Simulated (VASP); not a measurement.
# Cu₃N: forms and broadenings of the independent-particle spectrum

Cu₃N, Pm-3m (no. 221), 4 atoms in the cell. PBE, independent-particle dielectric function; PAW potentials Cu, N (PBE set).

## Input

INCAR.step1:
```
  PREC = Accurate
  ENCUT = 460
  ISMEAR = 0
  SIGMA = 0.02
  EDIFF = 1E-8
  LASPH = True
  KPAR = 4
  LWAVE = False
  LCHARG = False
  LEPSILON = True
```

INCAR.step2, as INCAR.step1 but for:
```
- LWAVE = False
- LEPSILON = True
+ LWAVE = True
+ NBANDS = 67
```

INCAR.step3:
```
  PREC = Accurate
  ENCUT = 460
  ISMEAR = 0
  SIGMA = 0.02
  EDIFF = 1E-7
  LASPH = True
  KPAR = 4
  LWAVE = False
  LCHARG = False
  LOPTICS = True
  NBANDS = 67
  NEDOS = 2000
  CSHIFT = 0.1
  ALGO = None
  NELM = 1
  ISTART = 1
```

INCAR.step4, as INCAR.step3 but for:
```
+ LNABLA = True
```

INCAR.step5, as INCAR.step4 but for:
```
- LNABLA = True
+ LPEAD = True
+ IPEAD = 2
```

INCAR.step6, as INCAR.step5 but for:
```
- IPEAD = 2
+ IPEAD = 1
```

INCAR.step7 changes the same tag again: IPEAD = 4.

INCAR.step8, as INCAR.step7 but for:
```
- CSHIFT = 0.1
- LPEAD = True
- IPEAD = 4
+ CSHIFT = 0.3
```

INCAR.step9, as INCAR.step8 but for:
```
- CSHIFT = 0.3
+ CSHIFT = 0.01
```

INCAR.step10 changes the same tag again: CSHIFT = 0.03.

INCAR.step11, as INCAR.step10 but for:
```
- ISMEAR = 0
- CSHIFT = 0.03
+ ISMEAR = -5
+ CSHIFT = 0.1
```

INCAR.step12, as INCAR.step11 but for:
```
- ISMEAR = -5
- SIGMA = 0.02
+ ISMEAR = 0
+ SIGMA = 0.2
```

INCAR.step13, as INCAR.step12 but for:
```
- SIGMA = 0.2
+ SIGMA = 0.02
+ OMEGAMAX = 12
```

INCAR.step14, as INCAR.step13 but for:
```
- OMEGAMAX = 12
+ OMEGAMAX = 60
```

KPOINTS:
```
k-points
0
Gamma
  8 8 8
```

POSCAR:
```
Cu3N
1.0
    3.8070000000      0.0000000000      0.0000000000
    0.0000000000      3.8070000000      0.0000000000
    0.0000000000      0.0000000000      3.8070000000
Cu N
3 1
Direct
    0.0000000000      0.0000000000      0.5000000000
    0.0000000000      0.5000000000      0.0000000000
    0.5000000000      0.0000000000      0.0000000000
    0.0000000000      0.0000000000      0.0000000000
```

Commands (each step's output is kept before the next begins):
```
cat potpaw_PBE.64/Cu/POTCAR potpaw_PBE.64/N/POTCAR > POTCAR
cp INCAR.step1 INCAR
mpirun -np 4 vasp_std > vasp.out
rm WAVECAR CHG
cp INCAR.step2 INCAR
mpirun -np 4 vasp_std > vasp.out
cp INCAR.step3 INCAR
mpirun -np 4 vasp_std > vasp.out
cp INCAR.step4 INCAR
mpirun -np 4 vasp_std > vasp.out
cp INCAR.step5 INCAR
mpirun -np 4 vasp_std > vasp.out
cp INCAR.step6 INCAR
mpirun -np 4 vasp_std > vasp.out
cp INCAR.step7 INCAR
mpirun -np 4 vasp_std > vasp.out
cp INCAR.step8 INCAR
mpirun -np 4 vasp_std > vasp.out
cp INCAR.step9 INCAR
mpirun -np 4 vasp_std > vasp.out
cp INCAR.step10 INCAR
mpirun -np 4 vasp_std > vasp.out
cp INCAR.step11 INCAR
mpirun -np 4 vasp_std > vasp.out
cp INCAR.step12 INCAR
mpirun -np 4 vasp_std > vasp.out
cp INCAR.step13 INCAR
mpirun -np 4 vasp_std > vasp.out
cp INCAR.step14 INCAR
mpirun -np 4 vasp_std > vasp.out
```

## Result

- Direct gap on the mesh (eV): 0.73
- Gap on the mesh (eV): 0.19
- Bands: 67

One ground state, settings moved in the last step alone:

| Settings | ε at zero frequency | Mean energy of the absorption, weighted by Im ε (eV) | Time (s) |
|---|---|---|---|
| longitudinal form, CSHIFT 0.1 | 17.03 | 5.65 | 4 |
| transversal form (LNABLA) | 16.96 | 5.44 | 4 |
| finite differences (LPEAD), order 2 | 12.96 | 6.11 | 8 |
| finite differences (LPEAD), order 1 | 11.99 | 6.27 | 6 |
| finite differences (LPEAD), order 4 | 13.32 | 6.07 | 14 |
| CSHIFT 0.3 | 16.46 | 5.84 | 4 |
| tetrahedron method | 13.94 | 5.84 | 4 |
| SIGMA 0.2 | 16.66 | 5.73 | 6 |
| OMEGAMAX 12, which cuts the spectrum short | 16.46 | – | 4 |
| OMEGAMAX 60 | 17.03 | 5.65 | 4 |

The mean energy covers the spectrum up to 20 eV.

On the same mesh, density-functional perturbation theory with local fields gives ε = 16.39.

Limits: The forms differ widely, so ε isn't converged on this mesh.

VASP 6.6.1 took 238 s on 4 cores (Intel Xeon Platinum 8488C (Sapphire Rapids)), a shared host.
